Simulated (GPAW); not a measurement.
## FeO2: equation of state with LDA

The system is FeO2.

```
CELL_PARAMETERS angstrom
1.49585 0.86363 4.92114
-1.49585 0.86363 4.92114
0.00000 -1.72726 4.92114
ATOMIC_POSITIONS crystal
Fe 0.50000 0.50000 0.50000
O 0.23208 0.23208 0.23208
O 0.76792 0.76792 0.76792
```

The cell comes from a database or a generator and needn't be the stable form of this composition.

```json
{"Program": "GPAW 26.7.0", "Task": "equation of state", "Functional": "LDA", "Potentials or basis": "the program's PAW data sets (release 1.2.1) made for this functional", "Cutoff": "800 eV", "Basis": "pw", "k mesh": "7 × 7 × 7", "Occupations": "fermi-dirac, width 0.05 eV", "Spin": "collinear spin, ferromagnetic start", "Starting moments": "[3.0, 0.0, 0.0] μB", "Ranks": "4", "Maxiter": "150", "Eos scales": "[0.94, 0.96, 0.98, 1.0, 1.02, 1.04, 1.06]"}
```

The equilibrium volume is outside the volumes run.

Energy against volume, from the lowest point:
| volume (Å³/atom) | energy (meV/atom) |
| --- | --- |
| 11.952 | 0.00 |
| 12.206 | 37.43 |
| 12.461 | 78.31 |
| 12.715 | 122.08 |
| 12.969 | 168.36 |
| 13.224 | 216.81 |
| 13.478 | 267.04 |

It took 12 min on 4 MPI ranks on Arm Neoverse N1 (shared host), peak memory 0.48 GiB a rank.

Caveat: the program warned that so skewed a cell can give wrong results.
